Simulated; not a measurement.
# NaHg2: stress in a strained cell

NaHg2 is deformed so: equal xx and yy strain of +1 %. What stress and forces result, by LAPW, PAW and all-electron datasets made for the crystal?

Computed with an electronic-structure code (DFT PBEsol, scalar-relativistic, unless a step's input says otherwise).

### Step 1. The structure to begin with

Symmetry: P6/mmm, No. 191, hexagonal system. Conventional cell: a = 5.029 Å, b = 5.029 Å, c = 3.230 Å, α = 90.00°, β = 90.00°, γ = 120.00°. Around Na (site symmetry 6/mmm) lie 2 Na at 3.23 Å and 12 Hg at 3.32 Å. Hg (site symmetry -6m2) has 5 Hg at 2.90 to 3.23 Å and 6 Na at 3.32 Å in its first shell of neighbours.

Structure file:

```
CELL_PARAMETERS angstrom
5.02900 0.00000 0.00000
-2.51450 4.35524 0.00000
0.00000 0.00000 3.23040
ATOMIC_POSITIONS crystal
Na 0.00000 0.00000 0.00000
Hg 0.33333 0.66667 0.50000
Hg 0.66667 0.33333 0.50000
```

Atoms are numbered in the order of the input: Na1, Hg2, Hg3.

### Step 2. The deformed structure

Space group P6/mmm before, P6/mmm after.

### Step 3. LAPW, all electrons

input.yaml reads:

```yaml
crystal:
  lattice:
    - [5.0792892322, 0.0, 0.0]
    - [-2.5396446161, 4.3987935083, 0.0]
    - [0.0, 0.0, 3.2304]
  atoms:
    - { symbol: Na, position: [0.0, 0.0, 0.0] }
    - { symbol: Hg, position: [0.3333333333, 0.6666666667, 0.5] }
    - { symbol: Hg, position: [0.6666666667, 0.3333333333, 0.5] }
kpoints:
  mp_grid: { grid: [8, 8, 10] }
  band_path:
    path:
      - [0.0, 0.0, 0.0]
      - [0.5, 0.0, 0.0]
      - [0.3333333333, 0.3333333333, 0.0]
      - [0.0, 0.0, 0.0]
      - [0.0, 0.0, 0.5]
      - [0.5, 0.0, 0.5]
      - [0.3333333333, 0.3333333333, 0.5]
      - [0.0, 0.0, 0.5]
      - [0.5, 0.0, 0.5]
    npoints: 5
scf:
  occupations: { method: fermi_dirac, width: 0.05 }
hamiltonian:
  xc: pbesol
  pseudopotentials: { kind: all_electron, lapw: { basis_error: 0.001 } }
output:
  forces: true
  stress: true
  eigenvalues: true
```

Command:

```sh
> dft run input.yaml --threads 1 --pin off --max-ram 4096MiB --backend cpu --events-out ev --progress --plain --runs-dir out
```

Log, cut to the lines that bear on the results:

```text
LAPW: plane waves up to 7.927 Å⁻¹, error target 1.0e-3 eV per atom; small_component_spin mean_spin; Na in spheres of 1.466 Å, 9 of its electrons in bands, Dirac shells []; Hg in spheres of 1.466 Å, 34 of its electrons in bands, Dirac shells []
[...]
Pseudopotentials: kind: all_electron
Pseudopotential: Na, LAPW, valence charge 9, Koelling and Harmon's equation, gaussian nucleus
Pseudopotential: Hg, LAPW, valence charge 34, Koelling and Harmon's equation, gaussian nucleus
Functional definition: PBEsol
[...]
Crystal: 3 atoms, lattice volume = 72.176 Å³
Basis set: ecut = 239.42641889239607 eV, 621 PW (Γ), exchange–correlation at level 2
Bands: 47, of which v1, the nominal top of the filled ones, is band 39 counted from 1 (38 counted from 0)
Symmetry: 24 space group operations
Space group: P6/mmm (ITA 191), of the structure as read, at distance tolerance 4.2e-5 Å
k-points: 60 of 640
[...]
SCF iter   1: F=—  HF=-1071779.413174 eV  |F-HF|=—  |Δ(HF+E_count)|=         —  Δρ=1.34e-2  dr2=1.60e-1  ethr=2.07e-4  ⟨swp⟩=3.0  Hψ=17688  notcnv=0
[...]
SCF iter   8: F=-1071779.185406 eV  HF=-1071779.185406 eV  |F-HF|=2.56e-9  |Δ(HF+E_count)|=   1.62e-7  Δρ=2.52e-6  dr2=9.49e-9  ethr=1.01e-10  ⟨swp⟩=2.0  Hψ=8021  notcnv=0
[...]
NSCF: frozen V_eff on 41 k-points
SCF converged after 8 iterations
Free energy (F): -1071779.185406 eV
[...]
E sigma→0 (E₀):  -1071779.180747 eV
Entropy (-TS):   -0.009318 eV (-3.106 meV/atom)
Fermi energy:    12.822029 eV
[...]
--- Forces (eV/Å), atoms counted from 1 ---
  atom   1  Na     0.00000000     0.00000000     0.00000000
  atom   2  Hg     0.00000000    -0.00000000     0.00000000
  atom   3  Hg     0.00000000     0.00000000     0.00000000
[...]
--- Stress (GPa, compression-positive) ---
       -0.767661       0.000000       0.000000
        0.000000      -0.767661       0.000000
        0.000000       0.000000      -0.774970
  P = ⅓ Tr σ = -0.7701 GPa (-7.701 kbar)
--- Band table (eV; the first three rows and the last of 60) ---
[...]
```

It took 60 s on 1 thread of Arm Neoverse V1, shared host; peak memory 0.54 GiB.

Read from it: pressure -0.77 GPa; no gap.

### Step 4. PAW on the default files

input.yaml reads:

```yaml
crystal:
  lattice:
    - [5.0792892322, 0.0, 0.0]
    - [-2.5396446161, 4.3987935083, 0.0]
    - [0.0, 0.0, 3.2304]
  atoms:
    - { symbol: Na, position: [0.0, 0.0, 0.0] }
    - { symbol: Hg, position: [0.3333333333, 0.6666666667, 0.5] }
    - { symbol: Hg, position: [0.6666666667, 0.3333333333, 0.5] }
kpoints:
  mp_grid: { grid: [8, 8, 10] }
scf:
  occupations: { method: fermi_dirac, width: 0.05 }
hamiltonian:
  xc: pbesol
  pseudopotentials: { kind: paw }
output:
  forces: true
  stress: true
  eigenvalues: true
  efg: { contact_densities: true }
```

Command:

```sh
> dft run input.yaml --threads 1 --pin off --max-ram 4096MiB --backend cpu --events-out ev --progress --plain --runs-dir out
```

Log, cut to the lines that bear on the results:

```text
Hg: output.efg is read without spin–orbit coupling, which moves field gradients at and beside such atoms by some per cent and up to a factor of two; PAW files take it under magnetization.noncollinear and magnetization.spin_orbit
[...]
Pseudopotentials: kind: paw
Pseudopotential: Na, paw, valence charge 9, recommended cutoff 420 eV (normal)
Pseudopotential: Hg, paw, valence charge 20, recommended cutoff 420 eV (normal)
[... 1 set-up line as earlier in the session ...]
[...]
Crystal: 3 atoms, lattice volume = 72.176 Å³
Basis set: ecut = 420 eV, 1433 PW (Γ), exchange–correlation on 72×72×48 points (8 copies of the dense FFT grid, shifted against one another)
Bands: 30, of which v1, the nominal top of the filled ones, is band 25 counted from 1 (24 counted from 0)
[... 2 set-up lines as earlier in the session ...]
k-points: 60 of 640
[...]
  atom   1  Na    -0.00000000     0.00000000     0.00000000
  atom   2  Hg     0.00000000    -0.00000000     0.00000000
  atom   3  Hg     0.00000000     0.00000000     0.00000000
[...]
--- Stress (GPa, compression-positive) ---
       -0.767368       0.000000       0.000000
        0.000000      -0.767368       0.000000
        0.000000       0.000000      -0.770694
  P = ⅓ Tr σ = -0.7685 GPa (-7.685 kbar)
--- PAW observables at the nuclei: V_zz in 10²¹ V/m², potentials from the cell's mean, atoms counted from 1 ---
  atom   1  Na V_zz =    +0.518580   η = 0.0000   by run symmetry: allowed
            electrostatic potential = -982.950126 V   contact ρ = 5877.081553 e/Å³
  atom   2  Hg V_zz =   +11.501227   η = 0.0000   by run symmetry: allowed
            electrostatic potential = -16790.456570 V   contact ρ = 14111898.509774 e/Å³
  atom   3  Hg V_zz =   +11.501227   η = 0.0000   by run symmetry: allowed
            electrostatic potential = -16790.456570 V   contact ρ = 14111898.509774 e/Å³
--- Band table (eV; the first three rows and the last of 60) ---
[...]
```

Run time: 8.7 s. Hardware: 1 thread of Arm Neoverse V1, shared host; peak memory 0.43 GiB.

This run gives: pressure -0.77 GPa; no gap; Vzz Na1 0.52 (η = 0.00), Hg2 11.50 (η = 0.00) (10²¹ V/m²).

### Step 5. Datasets made for this crystal

Changes to input.yaml since step 4:

```diff
@@ -15,3 +15,3 @@
   xc: pbesol
-  pseudopotentials: { kind: paw }
+  pseudopotentials: { kind: all_electron, datasets: crystal }
 output:
```

Command:

```sh
> dft run input.yaml --threads 1 --pin off --max-ram 4096MiB --backend cpu --events-out ev --progress --plain --runs-dir out
```

Log, cut to the lines that bear on the results:

```text
[...]
Hg: output.efg is read without spin–orbit coupling, which moves field gradients at and beside such atoms by some per cent and up to a factor of two; PAW files take it under magnetization.noncollinear and magnetization.spin_orbit
[...]
[... 1 set-up line as earlier in the session ...]
Pseudopotential: Na, paw, valence charge 9, recommended cutoff 260 eV (normal), Koelling and Harmon's equation, gaussian nucleus
Pseudopotential: Hg, paw, valence charge 12, recommended cutoff 260 eV (normal), Koelling and Harmon's equation, gaussian nucleus
[... 1 set-up line as earlier in the session ...]
[...]
Crystal: 3 atoms, lattice volume = 72.176 Å³
Basis set: ecut = 260 eV, 693 PW (Γ), exchange–correlation on 54×54×36 points (8 copies of the dense FFT grid, shifted against one another)
Bands: 21, of which v1, the nominal top of the filled ones, is band 17 counted from 1 (16 counted from 0)
[... 1 set-up line as earlier in the session ...]
[...]
       -0.766606       0.000000       0.000000
        0.000000      -0.766606       0.000000
        0.000000       0.000000      -0.775828
  P = ⅓ Tr σ = -0.7697 GPa (-7.697 kbar)
--- PAW observables at the nuclei: V_zz in 10²¹ V/m², potentials from the cell's mean, atoms counted from 1 ---
  atom   1  Na V_zz =    +0.520032   η = 0.0000   by run symmetry: allowed
            electrostatic potential = -981.950868 V   contact ρ = 5879.896060 e/Å³
  atom   2  Hg V_zz =   +11.425782   η = 0.0000   by run symmetry: allowed
            electrostatic potential = -16787.384165 V   contact ρ = 14102924.149855 e/Å³
  atom   3  Hg V_zz =   +11.425782   η = 0.0000   by run symmetry: allowed
            electrostatic potential = -16787.384165 V   contact ρ = 14102924.149855 e/Å³
--- Band table (eV; the first three rows and the last of 60) ---
  k-point 0: bands = ["-39.4446", "-11.5249", "-11.5249", "-11.5219", "4.6271", "5.0030", "5.5225", "5.5285", "5.5285", "5.8207", "5.8207", "5.9560", "5.9560", "6.4952", "6.4952", "12.5767", "13.9902", "13.9902", "16.4580"]
[...]
```

Run time: 12 s. Hardware: 1 thread of Arm Neoverse V1, shared host; peak memory 0.49 GiB.

Result: pressure -0.77 GPa; no gap; Vzz Na1 0.52 (η = 0.00), Hg2 11.43 (η = 0.00) (10²¹ V/m²).

### Step 6. Side by side

Stress (GPa, compression positive):

```tsv
method	xx	yy	zz	yz	xz	xy
LAPW	-0.77	-0.77	-0.77	0.00	0.00	0.00
PAW	-0.77	-0.77	-0.77	0.00	0.00	0.00
crystal datasets	-0.77	-0.77	-0.78	0.00	0.00	0.00
```

| method | pressure (GPa) | Vzz Na1 (10²¹ V/m²) | Vzz Hg2 (10²¹ V/m²) | SCF cycles, by the record's count |
| --- | --- | --- | --- | --- |
| LAPW | -0.77 | – | – | 8 |
| PAW | -0.77 | 0.52 | 11.50 | 8 |
| crystal datasets | -0.77 | 0.52 | 11.43 | 8 |

### Step 7. What came out

| quantity | value |
| --- | --- |
| pressure | LAPW -0.77, PAW -0.77, crystal datasets -0.77 GPa |
| largest shear or deviatoric stress (LAPW) | 0.00 GPa |

In words: The largest part of the stress beyond the pressure is 0.00 GPa in size, in the zz component; the atoms are carried along and not relaxed. No run of the undeformed cell stands beside it, so pressure and stress hold what the given cell had before the change, as far as its symmetry allows. PAW: stress within 0.01 GPa of LAPW. Crystal datasets: stress within 0.01 GPa of LAPW. Spin-orbit coupling is left out, though the cell holds Hg; in elements this heavy it can shift bands and gaps by tenths of an eV.
